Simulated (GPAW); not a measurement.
# SrB6 (Pm-3m) in GPAW: band structure with r2SCAN

Aim: the band structure of SrB6 with r2SCAN.

All numbers are computed with GPAW 26.7.0; they aren't measurements. Logs are shortened: lines on timing, memory, paths and dates and some standing lists are left out, and cuts for length are marked. The log counts tension as positive stress, the text compression.

**What was measured.**

From “Bulk Band Gaps in Divalent Hexaborides”, 2001, arxiv:cond-mat/0107429, for a bulk crystal of SrB6: band gap 1.15 ± 0.1 eV.

The runs below are set against these values where they give the same quantity.

### Step 1. The structure

It takes space group Pm-3m (No. 221, cubic). The conventional cell has a = 4.190 Å, b = 4.190 Å, c = 4.190 Å, α = 90.00°, β = 90.00°, γ = 90.00°. Around Sr (site symmetry m-3m) lie 24 B at 3.09 Å. B (site symmetry 4mm) has 5 B at 1.73 to 1.74 Å as nearest neighbours.

### Step 2. Band structure, r2SCAN

Contents of run.py:

```python
from ase import Atoms
from ase.dft.bandgap import bandgap
from ase.io import write
from ase.units import GPa
from gpaw import GPAW, PW

atoms = Atoms(['Sr', 'B', 'B', 'B', 'B', 'B', 'B'],
              cell=[[4.19, 0.0, 0.0],
                    [0.0, 4.19, 0.0],
                    [0.0, 0.0, 4.19]],
              scaled_positions=[[0.0, 0.0, 0.0],
                                [0.5, 0.793, 0.5],
                                [0.5, 0.207, 0.5],
                                [0.793, 0.5, 0.5],
                                [0.207, 0.5, 0.5],
                                [0.5, 0.5, 0.793],
                                [0.5, 0.5, 0.207]],
              pbc=True)

calc = GPAW(mode=PW(800),
            xc='MGGA_X_R2SCAN+MGGA_C_R2SCAN',
            kpts={'size': (6, 6, 6), 'gamma': True},
            occupations={'name': 'fermi-dirac', 'width': 0.05},
            nbands=29,
            convergence={'density': 1e-05, 'energy': 1e-05},
            maxiter=150,
            txt='gpaw.txt')
atoms.calc = calc
energy = atoms.get_potential_energy()
forces = atoms.get_forces()
stress = atoms.get_stress()
calc.write('gs.gpw')
write('result.traj', atoms)
print(f'Energy: {energy:.6f} eV')
print('Forces (eV/A):')
print(forces.round(4))
print('Stress (GPa):', (stress / GPa).round(3))
print('Fermi level:', round(calc.get_fermi_level(), 4), 'eV')
print(f'Gap: {bandgap(calc)[0]:.4f} eV, direct: {bandgap(calc, direct=True)[0]:.4f} eV')

path = atoms.cell.bandpath('GXMGRX,MR', npoints=60, eps=1e-4)
bs_calc = calc.fixed_density(kpts=path, symmetry='off', nbands=45,
                             convergence={'bands': 'CBM+6.0', 'eigenstates': 1e-6}, txt='bands.txt')
bs = bs_calc.band_structure()
bs.write('bs.json')
print(f'Gap on the path: {bandgap(bs_calc)[0]:.4f} eV')
```

Potentials or basis: GPAW PAW data sets (gpaw-data 1.2.1), pw.

On the command line:

```bash
$ OMP_NUM_THREADS=1 python run.py
```

gpaw.txt:

```text
__  _  _
 | _ |_)|_||  |
 |__||  | ||/\| - 26.7.0

Input parameters:
  mode=PW(ecut=800.0),
  convergence={'density': 1e-05, 'energy': 1e-05},
  kpts=MonkhorstPack(size=(6, 6, 6), gamma=True),
  maxiter=150,
  nbands=29,
  occupations=Occupations(name='fermi-dirac', width=0.05),
  xc=XC(name='MGGA_X_R2SCAN+MGGA_C_R2SCAN')

Diagonalizing LCAO Hamiltonian
Converting LCAO to pw mode
    .---------.
   /|         |
  / |         |
 *  |  BB     |
 |  |B    B   |
 |  .--B------.
 | /         /
 |/         /
 Sr--------*

Atoms  # Å, Bohr magnetons
|   | symbol |        x |        y |        z |    initial magnetic moments |
|---|--------|----------|----------|----------|-----------------------------|
| 0 |     Sr | 0.000000 | 0.000000 | 0.000000 | ( 0.0000,  0.0000,  0.0000) |
| 1 |      B | 2.095000 | 3.322670 | 2.095000 | ( 0.0000,  0.0000,  0.0000) |
| 2 |      B | 2.095000 | 0.867330 | 2.095000 | ( 0.0000,  0.0000,  0.0000) |
| 3 |      B | 3.322670 | 2.095000 | 2.095000 | ( 0.0000,  0.0000,  0.0000) |
| 4 |      B | 0.867330 | 2.095000 | 2.095000 | ( 0.0000,  0.0000,  0.0000) |
| 5 |      B | 2.095000 | 2.095000 | 3.322670 | ( 0.0000,  0.0000,  0.0000) |
| 6 |      B | 2.095000 | 2.095000 | 0.867330 | ( 0.0000,  0.0000,  0.0000) |

Unit cell  # Å
| periodic |        x |        y |        z |  lengths |    angles |
|----------|----------|----------|----------|----------|-----------|
|      yes | 4.190000 | 0.000000 | 0.000000 | 4.190000 | 90.000000 |
|      yes | 0.000000 | 4.190000 | 0.000000 | 4.190000 | 90.000000 |
|      yes | 0.000000 | 0.000000 | 4.190000 | 4.190000 | 90.000000 |

Number of symmetries: 48
Symmetry operations  # r_c * U_cc + t_c -> r_c
|    | kind |            matrix            |
|----|------|------------------------------|
|  0 |  E   |  1, 0, 0,  0, 1, 0,  0, 0, 1 |
|  1 |  σ   |  1, 0, 0,  0, 1, 0,  0, 0,-1 |
|  2 |  σ   |  1, 0, 0,  0, 0, 1,  0, 1, 0 |
|  3 |  C4  |  1, 0, 0,  0, 0, 1,  0,-1, 0 |
|  4 |  C4  |  1, 0, 0,  0, 0,-1,  0, 1, 0 |
|  5 |  σ   |  1, 0, 0,  0, 0,-1,  0,-1, 0 |
|  6 |  σ   |  1, 0, 0,  0,-1, 0,  0, 0, 1 |
|  7 |  C2  |  1, 0, 0,  0,-1, 0,  0, 0,-1 |
|  8 |  σ   |  0, 1, 0,  1, 0, 0,  0, 0, 1 |
|  9 |  C2  |  0, 1, 0,  1, 0, 0,  0, 0,-1 |
| 10 |  C3  |  0, 1, 0,  0, 0, 1,  1, 0, 0 |
| 11 |  S6  |  0, 1, 0,  0, 0, 1, -1, 0, 0 |
| 12 |  S6  |  0, 1, 0,  0, 0,-1,  1, 0, 0 |
| 13 |  C3  |  0, 1, 0,  0, 0,-1, -1, 0, 0 |
| 14 |  C4  |  0, 1, 0, -1, 0, 0,  0, 0, 1 |
| 15 |  S4  |  0, 1, 0, -1, 0, 0,  0, 0,-1 |
| 16 |  C3  |  0, 0, 1,  1, 0, 0,  0, 1, 0 |
| 17 |  S6  |  0, 0, 1,  1, 0, 0,  0,-1, 0 |
| 18 |  σ   |  0, 0, 1,  0, 1, 0,  1, 0, 0 |
| 19 |  C4  |  0, 0, 1,  0, 1, 0, -1, 0, 0 |
| 20 |  C2  |  0, 0, 1,  0,-1, 0,  1, 0, 0 |
| 21 |  S4  |  0, 0, 1,  0,-1, 0, -1, 0, 0 |
| 22 |  S6  |  0, 0, 1, -1, 0, 0,  0, 1, 0 |
| 23 |  C3  |  0, 0, 1, -1, 0, 0,  0,-1, 0 |
| 24 |  S6  |  0, 0,-1,  1, 0, 0,  0, 1, 0 |
| 25 |  C3  |  0, 0,-1,  1, 0, 0,  0,-1, 0 |
| 26 |  C4  |  0, 0,-1,  0, 1, 0,  1, 0, 0 |
| 27 |  σ   |  0, 0,-1,  0, 1, 0, -1, 0, 0 |
| 28 |  S4  |  0, 0,-1,  0,-1, 0,  1, 0, 0 |
| 29 |  C2  |  0, 0,-1,  0,-1, 0, -1, 0, 0 |
| 30 |  C3  |  0, 0,-1, -1, 0, 0,  0, 1, 0 |
| 31 |  S6  |  0, 0,-1, -1, 0, 0,  0,-1, 0 |
| 32 |  C4  |  0,-1, 0,  1, 0, 0,  0, 0, 1 |
| 33 |  S4  |  0,-1, 0,  1, 0, 0,  0, 0,-1 |
| 34 |  S6  |  0,-1, 0,  0, 0, 1,  1, 0, 0 |
| 35 |  C3  |  0,-1, 0,  0, 0, 1, -1, 0, 0 |
| 36 |  C3  |  0,-1, 0,  0, 0,-1,  1, 0, 0 |
| 37 |  S6  |  0,-1, 0,  0, 0,-1, -1, 0, 0 |
| 38 |  σ   |  0,-1, 0, -1, 0, 0,  0, 0, 1 |
| 39 |  C2  |  0,-1, 0, -1, 0, 0,  0, 0,-1 |
| 40 |  σ   | -1, 0, 0,  0, 1, 0,  0, 0, 1 |
| 41 |  C2  | -1, 0, 0,  0, 1, 0,  0, 0,-1 |
| 42 |  C2  | -1, 0, 0,  0, 0, 1,  0, 1, 0 |
| 43 |  S4  | -1, 0, 0,  0, 0, 1,  0,-1, 0 |
| 44 |  S4  | -1, 0, 0,  0, 0,-1,  0, 1, 0 |
| 45 |  C2  | -1, 0, 0,  0, 0,-1,  0,-1, 0 |
| 46 |  C2  | -1, 0, 0,  0,-1, 0,  0, 0, 1 |
| 47 |  i   | -1, 0, 0,  0,-1, 0,  0, 0,-1 |

BZ-sampling:
  Number of BZ points: 216
  Number of IBZ points: 20

  Monkhorst-Pack size: [6, 6, 6]
  Monkhorst-Pack shift: [0.08333333333333333, 0.08333333333333333, 0.08333333333333333]

K-points  # in reciprocal-cell coordinates
|     |                                coordinates |     weight |
|-----|--------------------------------------------|------------|
|   0 | (  0.00000000,   0.00000000,   0.00000000) | 0.00462963 |
|   1 | (  0.16666667,   0.00000000,   0.00000000) | 0.02777778 |
|   2 | (  0.16666667,   0.16666667,   0.00000000) | 0.05555556 |
|   3 | (  0.16666667,   0.16666667,   0.16666667) | 0.03703704 |
|   4 | (  0.33333333,   0.00000000,   0.00000000) | 0.02777778 |
|   5 | (  0.33333333,   0.16666667,   0.00000000) | 0.11111111 |
|   6 | (  0.33333333,   0.16666667,   0.16666667) | 0.11111111 |
|   7 | (  0.33333333,   0.33333333,   0.00000000) | 0.05555556 |
|   8 | (  0.33333333,   0.33333333,   0.16666667) | 0.11111111 |
|   9 | (  0.33333333,   0.33333333,   0.33333333) | 0.03703704 |
| ... |                                            |            |
|  19 | (  0.50000000,   0.50000000,   0.50000000) | 0.00462963 |

Plane wave coefficients: 3840
Cutoff: 800.0 eV

Spin-components: 1 (collinear spins)
Bands:           29
Projectors:      35
Spin-degeneracy: 2
Datatype:        complex128

Parallelization:
  kpt:    1
  domain: 1
  band:   1

Density:
  Valence electrons: 28.0
  Components: 1
  Grid points: [28 28 28]
  Charge: 0.0  # |e|

Potential:
  Grid points: [28 28 28]

species:
  Sr:
    name:    Strontium
    Z:       38.0
    valence: 10
    core:    28
    charge:  0.0  # [|e|]
    compensation charges:
      type: gauss
      rc: 0.40  # [Å]
      lmax: 2
    cutoffs:
      filter: 2.39  # [Å]
      core: 1.85  # [Å]
    projectors
    | kind |    occ | energy [eV] | rcut [Å] |
    |------|--------|-------------|----------|
    |   4s |  2.000 |     -40.883 |    1.291 |
    |   5s |  2.000 |      -3.525 |    1.291 |
    |   4p |  6.000 |     -22.826 |    1.291 |
    |    p |        |       4.386 |    1.291 |
    |    d |        |       0.000 |    1.254 |

    Using partial waves for Sr as LCAO basis

  B:
    name:    Boron
    Z:       5.0
    valence: 3
    core:    2
    charge:  0.0  # [|e|]
    compensation charges:
      type: gauss
      rc: 0.20  # [Å]
      lmax: 2
    cutoffs:
      filter: 1.14  # [Å]
      core: 1.38  # [Å]
    projectors
    | kind |    occ | energy [eV] | rcut [Å] |
    |------|--------|-------------|----------|
    |   2s |  2.000 |      -9.443 |    0.635 |
    |   2p |  1.000 |      -3.606 |    0.635 |
    |    s |        |      17.768 |    0.635 |
    |    p |        |      23.605 |    0.635 |
    |    d |        |       0.000 |    0.635 |

    Using partial waves for B as LCAO basis

Reference energy: -90513.707411  # eV

eigensolver:
  PPCG
  Converge bands: occupied
  niter=2

density mixing:
  MSR1-Mixer
  Pratt-step length: 0.05
  Maximum mixing coefficient: 0.75
  Old densities: 10
  SVD Regularization: 0.005
  Good broyden scale: 1.0
  Trust region scale: 1.0
  Backstep threshold: 4.0
  History deletion threshold: 6.0
  Fourier metric: weight=20.0, sigma=0.015

occupation numbers:
  Fermi-Dirac:
    width: 0.0500  # eV

poisson solver:
  ecut: 6400.0  # eV

xc functional:
  name: MGGA_X_R2SCAN+MGGA_C_R2SCAN with 2 nearest neighbor stencil

convergence criteria:
- Maximum integral of absolute [dens]ity change: 1e-05 electrons / valence electron
- Maximum [total energy] change in last 3 cyles: 1e-05 eV / valence electron
- Maximum integral of absolute [eigenst]ate change: 4e-08 eV^2 / valence electron
maximum number of iterations: 150

SCF iterations
|iter     | |      energy | eigst |  dens |
|---------|-|-------------|-------|-------|
|iter:   1| |  -69.146418 | +0.21 |       |
|iter:   2| |  -63.136787 | -1.08 | -0.82 |
|iter:   3| |  -60.319408 | -0.95 | -0.86 |
|iter:   4| |  -60.344671 | -2.66 | -1.70 |
|iter:   5| |  -60.350964 | -3.95 | -2.05 |
|iter:   6| |  -60.352004 | -4.37 | -2.56 |
|iter:   7| |  -60.352005 | -5.99 | -3.59 |
|iter:   8| |  -60.352007c| -6.71 | -4.00 |
|iter:   9| |  -60.352007c| -7.49c| -4.86 |
|iter:  10| |  -60.352007c| -8.19c| -5.48c|

Converged in 10 steps
Energy contributions relative to reference atoms: (reference = -90513.707411)

Energy contributions:
  Kinetic:          34.396918
  Coulomb:         -25.211217
  Zero:             -0.323648
  External:          0.000000
  Xc:              -69.213711
  Entropy:          -0.000700
  Spinorbit:         0.000000
  ----------------------------
  Free energy:     -60.352357
  Extrapolated:    -60.352007

dipole moment: (-16.447322, -16.447322, -16.447322)  # |e|*Ang

Fermi level: 7.316
Eigenvalues  # (at kpt = [0.000, 0.000, 0.000])
| band index |      eig [eV] | occ [0-2] |
|------------|---------------|-----------|
|          0 |       -28.736 |     2.000 |
|        ... |               |           |
|          6 |         0.420 |     2.000 |
|          7 |         0.420 |     2.000 |
|          8 |         0.420 |     2.000 |
|          9 |         1.850 |     2.000 |
|         10 |         1.850 |     2.000 |
|         11 |         6.825 |     2.000 |
[... 8 lines left out ...]
|         20 |        14.273 |     0.000 |
|         21 |        14.273 |     0.000 |
|        ... |               |           |
|         28 |        21.556 |     0.000 |

Gap: 0.290 eV
Transition (v -> c):
  (s=0, k=10, n=13, [0.50, 0.00, 0.00]) -> (s=0, k=10, n=14, [0.50, 0.00, 0.00])
No difference between direct/indirect transitions

Forces  # eV/Ang
|        x |        y |        z |
|----------|----------|----------|
|  0.00000 | -0.00000 | -0.00000 |  # Sr   0
| -0.00000 |  0.85815 |  0.00000 |  # B    1
|  0.00000 | -0.85815 |  0.00000 |  # B    2
|  0.85815 | -0.00000 |  0.00000 |  # B    3
| -0.85815 | -0.00000 |  0.00000 |  # B    4
| -0.00000 |  0.00000 |  0.85815 |  # B    5
| -0.00000 |  0.00000 | -0.85815 |  # B    6

Stress tensor  # eV/Ang^3
|         x |         y |         z |
|-----------|-----------|-----------|
| -0.006668 |  0.000000 |  0.000000 |
|  0.000000 | -0.006668 |  0.000000 |
|  0.000000 |  0.000000 | -0.006668 |

# Writing to gs.gpw (mode='')
```

Run time: 5.2 min. Hardware: 1 thread of Arm Neoverse V2, shared host; peak memory 0.55 GiB.

Results:

```
Free energy             : -60.3524 eV
Pressure                : 1.1 GPa
Largest force           : 0.858 eV/Å
Band gap on the k mesh  : 0.29 eV, direct
Band gap along the path : 0.29 eV, direct
```

Forces on the atoms (eV/Å):
```
Sr   0.000  0.000  0.000
B    0.000  0.858  0.000
B    0.000 -0.858  0.000
B    0.858  0.000  0.000
B   -0.858  0.000  0.000
B    0.000  0.000  0.858
B    0.000  0.000 -0.858
```

Levels at the corners of the path, in eV from the valence-band top:
| point | band 10 | band 11 | band 12 | band 13 | band 14 | band 15 | band 16 | band 17 | band 18 | band 19 |
| --- | --- | --- | --- | --- | --- | --- | --- | --- | --- | --- |
| Γ | -5.31 | -5.31 | -0.34 | -0.34 | -0.34 | 3.24 | 3.24 | 3.24 | 4.62 | 4.62 |
| X | -4.91 | -2.17 | -2.17 | -1.54 | 0.00 | 0.29 | 4.04 | 4.04 | 5.10 | 5.66 |
| M | -4.70 | -2.68 | -2.68 | -1.25 | -1.25 | 3.81 | 3.81 | 5.62 | 5.79 | 6.35 |
| Γ | -5.31 | -5.31 | -0.34 | -0.34 | -0.34 | 3.24 | 3.24 | 3.24 | 4.62 | 4.62 |
| R | -3.84 | -3.84 | -0.89 | -0.89 | -0.89 | 5.27 | 6.28 | 7.36 | 7.36 | 7.36 |
| X | -4.91 | -2.17 | -2.17 | -1.54 | 0.00 | 0.29 | 4.04 | 4.04 | 5.10 | 5.66 |
| M | -4.70 | -2.68 | -2.68 | -1.25 | -1.25 | 3.81 | 3.81 | 5.62 | 5.79 | 6.35 |
| R | -3.84 | -3.84 | -0.89 | -0.89 | -0.89 | 5.27 | 6.28 | 7.36 | 7.36 | 7.36 |

Caveat: the PAW data sets were made with another functional, which shifts forces and pressure a little.

### Step 3. Comparison with measurements

Step 2. A measured gap of SrB6 is 1.15 eV (“Bulk Band Gaps in Divalent Hexaborides”, 2001, arxiv:cond-mat/0107429); the calculated 0.29 eV misses it by -0.86 eV. Spin-orbit coupling on Sr is left out. The value is that of r2SCAN, without temperature or zero-point motion.
